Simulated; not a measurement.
# Al (Fm-3m): further runs

Runs on Al. Level: exchange-only PBE. Tasks: single point, equation of state.

Program: an electronic-structure code. These are calculated values, not measurements. Logs are shortened: lines on timing, memory, paths and dates and some standing lists are left out, and cuts for length are marked.

### Step 1. Starting point

Symmetry: Fm-3m, No. 225, cubic system. Conventional cell: a = 4.050 Å, b = 4.050 Å, c = 4.050 Å, α = 90.00°, β = 90.00°, γ = 90.00°. Around Al (site symmetry m-3m) lie 12 Al at 2.86 Å.

### Step 2. Single point, exchange-only PBE, 15.61 Å³/atom (volume scaled by 0.94)

Input file input.yaml:

```yaml
crystal:
  lattice:
    - [0.0, 1.9834708509, 1.9834708509]
    - [1.9834708509, 0.0, 1.9834708509]
    - [1.9834708509, 1.9834708509, 0.0]
  atoms:
    - { symbol: Al, position: [0.0, 0.0, 0.0] }
hamiltonian:
  xc: { exchange: pbe, correlation: none }
  pseudopotentials: { kind: paw }
kpoints:
  mp_grid: { grid: [11, 11, 11] }
scf:
  occupations: { method: fermi_dirac, width: 0.05 }
output:
  forces: true
  stress: true
  eigenvalues: true
  write_density: true
  write_potential: true
  elf: true
  volumetric_format: npy
```

Potentials or basis: built-in PAW.

Launch:

```console
dft run input.yaml --threads 2 --pin off --max-ram 5120MiB --backend cpu --events-out ev --progress --plain --runs-dir out
```

The program printed:

```text
Warning: RAYON_NUM_THREADS=2 ignored (pool sized by the plan → 2); use --threads N
Engine: dft, x86_64-unknown-linux-gnu
Pseudopotentials: kind: paw
Pseudopotential: Al, paw, valence charge 3, recommended cutoff 420 eV (normal), Al.paw
Functional definition: unnamed
  exchange = pbe_x
  correlation = 0
Crystal: 1 atoms, lattice volume = 15.607 Å³
Basis set: ecut = 420 eV, 307 PW (Γ), exchange–correlation on 40×40×40 points (8 copies of the dense FFT grid, shifted against one another)
Bands: 6, of which v1, the nominal top of the filled ones, is band 2 counted from 1 (1 counted from 0)
Symmetry: 48 space group operations
Space group: Fm-3m (ITA 225), of the structure as read, at distance tolerance 2.5e-5 Å
k-points: 56 of 1331
Non-local potential: Al, projectors of the file, l = 0: 2, l = 1: 2, l = 2: 1
PAW form: soft (Blöchl's): semilocal exchange-correlation on the pseudo side does not see the compensation charge
PAW frozen core: Al, regenerated for the run's functional, and the local potential with it (the file was generated under x = pbe(κ = 0.804, μ = 0.2195149727645171), c = pbe(β = 0.06672455060314922))
PAW one-centre angular grid: Al, 110 points (default); XC on 64 Gauss nodes
Initial density: superposition of atomic densities (neutral atoms: chi_scale 0, normalization atom), corrected by the library's trained network
Initial wavefunctions: pseudopotential atomic-orbital guess
Functional: x = pbe(κ = 0.804, μ = 0.2195149727645171), c = none
SCF iter   1: F=—  HF=-523.458309 eV  |F-HF|=—  |Δ(HF+E_count)|=         —  Δρ=2.89e-3  dr2=1.49e-3  ethr=1.77e-3  ⟨swp⟩=4.9  Hψ=2958  notcnv=0
preconditioner: auto → none  [metal: Δε(μ)=0.019 eV  Ē_g=13.663 eV  σ=0.050 eV  W_gap=0.09  n_scr=0 (ndim 8)  ℏωp=16.3 eV  f_vac=0.000  D(μ)=0.57/eV (n_scr^D=0)]
SCF iter   2: F=—  HF=-523.458072 eV  |F-HF|=—  |Δ(HF+E_count)|=   2.37e-4  Δρ=1.40e-3  dr2=3.46e-4  ethr=4.97e-5  ⟨swp⟩=1.1  Hψ=789  notcnv=0  defer=3
SCF iter   3: F=—  HF=-523.458037 eV  |F-HF|=—  |Δ(HF+E_count)|=   3.49e-5  Δρ=6.68e-5  dr2=6.35e-7  ethr=1.15e-5  ⟨swp⟩=1.7  Hψ=377  notcnv=0  defer=3
SCF iter   4: F=—  HF=-523.458034 eV  |F-HF|=—  |Δ(HF+E_count)|=   3.85e-6  Δρ=3.75e-6  dr2=2.27e-9  ethr=2.12e-8  ⟨swp⟩=2.2  Hψ=392  notcnv=0  defer=3
iter 5 did not close the SCF: its close was put off for the readings that it lacked (scf_convergence_deferred on its scf_iter line)
SCF iter   5: F=-523.458034 eV  HF=-523.458034 eV  |F-HF|=6.13e-11  |Δ(HF+E_count)|=  8.75e-10  Δρ=4.49e-7  dr2=1.56e-11  ethr=7.56e-11  ⟨swp⟩=1.2  Hψ=330  notcnv=0  defer=3
SCF iter   6: F=-523.458034 eV  HF=-523.458034 eV  |F-HF|=5.68e-13  |Δ(HF+E_count)|=  7.41e-11  Δρ=3.94e-8  dr2=7.42e-14  ethr=1.00e-12  ⟨swp⟩=4.2  Hψ=1349  notcnv=0
SCF 1 converged in 6 iterations: F = -523.458034 eV  dr2 = 7.42e-14
SCF converged after 6 iterations
Free energy (F): -523.458034 eV
Harris-Foulkes:  -523.458034 eV  (|F-HF|=5.68e-13)
Internal energy: -523.453880 eV  (E = F + TS)
E sigma→0 (E₀):  -523.455957 eV
Entropy (-TS):   -0.004154 eV (-4.154 meV/atom)
Fermi energy:    10.018116 eV
--- Per-component energies (eV) ---
  E_band       = 16.306014
  E_kinetic    = 23.613852
  E_local      = 10.513034  (includes V_loc(G=0)·N_el)
  E_nonlocal   = 10.796488
  E_hartree    = 0.119355
  E_xc         = -35.312404
  E_vxc        = -24.991271  (∫ρ·V_xc dr)
  E_paw        = -458.318260  (= ΣΔE_a)
  E_vpaw       = -3.864797  (= ΣTr[D̂ρ^β])
  E_aug_tail   = -0.000003  (compensation charges beyond the density's cutoff)
  E_ewald      = -74.891887
  E_core_change = 0.025944  (= ΣΔE_core)
  E_smearing   = -0.004154  (= −TS)
  E_closure    = 0.000000  (closes the sum)
  Σ components = -523.458034   (vs F -523.458034, Δ=0.00e0)
--- Forces (eV/Å), atoms counted from 1 ---
  atom   1  Al     0.00000000     0.00000000    -0.00000000
  max |Σ_I F_I| component: 1.64e-32 eV/Å
--- Stress (GPa, compression-positive) ---
       15.046983       0.000000      -0.000000
       -0.000000      15.046983      -0.000000
        0.000000      -0.000000      15.046983
  P = ⅓ Tr σ = 15.0470 GPa (150.470 kbar)
--- Band table (eV; the first three rows and the last of 56) ---
  k-point 0: bands = ["-1.4956", "22.7706", "22.7706", "22.7706", "24.7984", "24.7984"]
  k-point 1: bands = ["-1.2628", "19.9322", "22.2419", "22.2419", "25.3397", "25.6761"]
  k-point 2: bands = ["-0.5669", "16.2072", "21.5587", "21.5587", "25.0752", "26.3789"]
  k-point 55: bands = ["8.5460", "8.7780", "10.3586", "12.3465", "24.3332", "27.3894"]
```

It took 0.56 s on 2 threads of Intel Xeon Platinum 8259CL at 2.50GHz (Skylake/Cascade Lake), shared host; peak memory 0.32 GiB.

Results:

| Property | Result |
| --- | --- |
| Free energy | -523.4580 eV |
| Pressure | 15.0 GPa |
| Band gap on the k mesh | none (metal or under the smearing width) |

Caveat: the PAW data sets come from PBE, with cores solved anew for the run's functional, which leaves a small shift of forces and pressure.

### Step 3. Single point, exchange-only PBE, 15.94 Å³/atom (volume scaled by 0.96)

Input file input.yaml:

```yaml
crystal:
  lattice:
    - [0.0, 1.9974394157, 1.9974394157]
    - [1.9974394157, 0.0, 1.9974394157]
    - [1.9974394157, 1.9974394157, 0.0]
  atoms:
    - { symbol: Al, position: [0.0, 0.0, 0.0] }
hamiltonian:
  xc: { exchange: pbe, correlation: none }
  pseudopotentials: { kind: paw }
kpoints:
  mp_grid: { grid: [11, 11, 11] }
scf:
  occupations: { method: fermi_dirac, width: 0.05 }
output:
  forces: true
  stress: true
  eigenvalues: true
```

Potentials or basis: built-in PAW.

Launch:

```console
dft run input.yaml --threads 2 --pin off --max-ram 5120MiB --backend cpu --events-out ev --progress --plain --runs-dir out
```

It took 0.44 s on 2 threads of Intel Xeon Platinum 8259CL at 2.50GHz (Skylake/Cascade Lake), shared host; peak memory 0.28 GiB.

The run converged. Its results:

```yaml
Free_energy: -523.4869 eV
Pressure: 12.9 GPa
Band_gap_on_the_k_mesh: none (metal or under the smearing width)
```

Caveat: the PAW data sets come from PBE, with cores solved anew for the run's functional, which leaves a small shift of forces and pressure.

### Step 4. Single point, exchange-only PBE, 16.27 Å³/atom (volume scaled by 0.98)

input.yaml, as its differences from that of step 3:

```diff
@@ -2,5 +2,5 @@
   lattice:
-    - [0.0, 1.9974394157, 1.9974394157]
-    - [1.9974394157, 0.0, 1.9974394157]
-    - [1.9974394157, 1.9974394157, 0.0]
+    - [0.0, 2.0112152952, 2.0112152952]
+    - [2.0112152952, 0.0, 2.0112152952]
+    - [2.0112152952, 2.0112152952, 0.0]
   atoms:
```

Launch:

```console
dft run input.yaml --threads 2 --pin off --max-ram 5120MiB --backend cpu --events-out ev --progress --plain --runs-dir out
```

Run time: 0.44 s. Hardware: 2 threads of Intel Xeon Platinum 8259CL at 2.50GHz (Skylake/Cascade Lake), shared host; peak memory 0.28 GiB.

It converged, with:

```yaml
Free_energy: -523.5115 eV
Pressure: 10.9 GPa
Band_gap_on_the_k_mesh: none (metal or under the smearing width)
```

Caveat: the PAW data sets come from PBE, with cores solved anew for the run's functional, which leaves a small shift of forces and pressure.

### Step 5. Single point, exchange-only PBE, 16.60 Å³/atom

input.yaml, as its differences from that of step 4:

```diff
@@ -2,5 +2,5 @@
   lattice:
-    - [0.0, 2.0112152952, 2.0112152952]
-    - [2.0112152952, 0.0, 2.0112152952]
-    - [2.0112152952, 2.0112152952, 0.0]
+    - [0.0, 2.024805, 2.024805]
+    - [2.024805, 0.0, 2.024805]
+    - [2.024805, 2.024805, 0.0]
   atoms:
```

Launch:

```console
dft run input.yaml --threads 2 --pin off --max-ram 5120MiB --backend cpu --events-out ev --progress --plain --runs-dir out
```

Wall time 0.41 s (2 threads of Intel Xeon Platinum 8259CL at 2.50GHz (Skylake/Cascade Lake), shared host); peak memory 0.31 GiB.

The run converged. Its results:

```yaml
Free_energy: -523.5322 eV
Pressure: 9.1 GPa
Band_gap_on_the_k_mesh: none (metal or under the smearing width)
```

Caveat: the PAW data sets come from PBE, with cores solved anew for the run's functional, which leaves a small shift of forces and pressure.

### Step 6. Single point, exchange-only PBE, 16.93 Å³/atom (volume scaled by 1.02)

input.yaml, as its differences from that of step 5:

```diff
@@ -2,5 +2,5 @@
   lattice:
-    - [0.0, 2.024805, 2.024805]
-    - [2.024805, 0.0, 2.024805]
-    - [2.024805, 2.024805, 0.0]
+    - [0.0, 2.0382146954, 2.0382146954]
+    - [2.0382146954, 0.0, 2.0382146954]
+    - [2.0382146954, 2.0382146954, 0.0]
   atoms:
@@ -18 +18,5 @@
   eigenvalues: true
+  write_density: true
+  write_potential: true
+  elf: true
+  volumetric_format: npy
```

Potentials or basis: built-in PAW.

Launch:

```console
dft run input.yaml --threads 2 --pin off --max-ram 5120MiB --backend cpu --events-out ev --progress --plain --runs-dir out
```

It took 0.5 s on 2 threads of Intel Xeon Platinum 8259CL at 2.50GHz (Skylake/Cascade Lake), shared host; peak memory 0.31 GiB.

It converged, with:

- Free energy: -523.5494 eV
- Pressure: 7.5 GPa
- Band gap on the k mesh: none (metal or under the smearing width)

Caveat: the PAW data sets come from PBE, with cores solved anew for the run's functional, which leaves a small shift of forces and pressure.

### Step 7. Single point, exchange-only PBE, 17.27 Å³/atom (volume scaled by 1.04)

Input file input.yaml:

```yaml
crystal:
  lattice:
    - [0.0, 2.0514502267, 2.0514502267]
    - [2.0514502267, 0.0, 2.0514502267]
    - [2.0514502267, 2.0514502267, 0.0]
  atoms:
    - { symbol: Al, position: [0.0, 0.0, 0.0] }
hamiltonian:
  xc: { exchange: pbe, correlation: none }
  pseudopotentials: { kind: paw }
kpoints:
  mp_grid: { grid: [11, 11, 11] }
scf:
  occupations: { method: fermi_dirac, width: 0.05 }
output:
  forces: true
  stress: true
  eigenvalues: true
```

Launch:

```console
dft run input.yaml --threads 2 --pin off --max-ram 5120MiB --backend cpu --events-out ev --progress --plain --runs-dir out
```

Run time: 0.42 s. Hardware: 2 threads of Intel Xeon Platinum 8259CL at 2.50GHz (Skylake/Cascade Lake), shared host; peak memory 0.3 GiB.

Results (log left out):

```yaml
Free_energy: -523.5635 eV
Pressure: 6.1 GPa
Band_gap_on_the_k_mesh: none (metal or under the smearing width)
```

Caveat: the PAW data sets come from PBE, with cores solved anew for the run's functional, which leaves a small shift of forces and pressure.

### Step 8. Single point, exchange-only PBE, 17.60 Å³/atom (volume scaled by 1.06)

input.yaml, as its differences from that of step 7:

```diff
@@ -2,5 +2,5 @@
   lattice:
-    - [0.0, 2.0514502267, 2.0514502267]
-    - [2.0514502267, 0.0, 2.0514502267]
-    - [2.0514502267, 2.0514502267, 0.0]
+    - [0.0, 2.0645171409, 2.0645171409]
+    - [2.0645171409, 0.0, 2.0645171409]
+    - [2.0645171409, 2.0645171409, 0.0]
   atoms:
@@ -18 +18,5 @@
   eigenvalues: true
+  write_density: true
+  write_potential: true
+  elf: true
+  volumetric_format: npy
```

Launch:

```console
dft run input.yaml --threads 2 --pin off --max-ram 5120MiB --backend cpu --events-out ev --progress --plain --runs-dir out
```

It took 0.52 s on 2 threads of Intel Xeon Platinum 8259CL at 2.50GHz (Skylake/Cascade Lake), shared host; peak memory 0.31 GiB.

It converged, with:

```yaml
Free_energy: -523.5748 eV
Pressure: 4.8 GPa
Band_gap_on_the_k_mesh: none (metal or under the smearing width)
```

Caveat: the PAW data sets come from PBE, with cores solved anew for the run's functional, which leaves a small shift of forces and pressure.

### Step 9. Equation of state, exchange-only PBE

Potentials or basis: built-in PAW.

No new run: the results of the series are fitted here.

What came out:

```
Equilibrium volume : 19.27 Å³/atom (rough: see the caveat)
Bulk modulus       : 42 GPa (rough)
```

Energy against volume, from the lowest point:
```tsv
volume (Å³/atom)	energy (meV/atom)
15.607	116.79
15.939	87.91
16.271	63.31
16.603	42.59
16.935	25.38
17.267	11.29
17.599	0.00
```

Caveat: the potentials were made for another functional, which shifts forces and pressure; the minimum lies near or beyond the end of the volumes run.
